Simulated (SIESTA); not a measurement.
**Se: equation of state with PBE**

Crystal: Se.

```
Se
1.0
     4.36620    0.00000    0.00000
    -2.18310    3.78124    0.00000
     0.00000    0.00000    4.95360
Se
3
Direct
  0.77460 0.77460 0.00000
  0.00000 0.22540 0.66667
  0.22540 0.00000 0.33333
```

```
Program             : SIESTA 5.4.2
Task                : equation of state
Functional          : PBE
Potentials or basis : PseudoDojo 0.4 standard (PBE files)
Basis               : DZP (energy shift 0.002 Ry)
Grid cutoff         : 500 Ry
Energy shift        : 0.002 Ry
k mesh              : 7 × 7 × 6
Occupations         : fermi-dirac, width 0.05 eV
Spin                : no spin polarisation
```

- Equilibrium volume: 31.21 Å³/atom (rough: see the caveat)
- Bulk modulus at fixed shape and positions: 55 GPa (rough)

Energy against volume, from the lowest point:
```
volume (Å³/atom)  energy (meV/atom)
          25.625             180.86
          26.170             138.03
          26.716             100.06
          27.261              67.85
          27.806              40.71
          28.351              18.22
          28.896               0.00
```

All runs of the series together: 2.4 min on 1 thread of Arm Neoverse V1, with other jobs on the host.

Caveat: the fit is doubtful: noisy points or a state that changes with volume; the minimum lies near or beyond the end of the volumes run; semicore shells carry a single zeta, which can move pressures by several GPa and volumes by a few percent; the cell was scaled at fixed shape and fractional positions, which overstates the stiffness of a crystal with free parameters, most of all of layers and chains; the basis of atomic orbitals isn't converged, which shifts pressures, moduli and gaps.
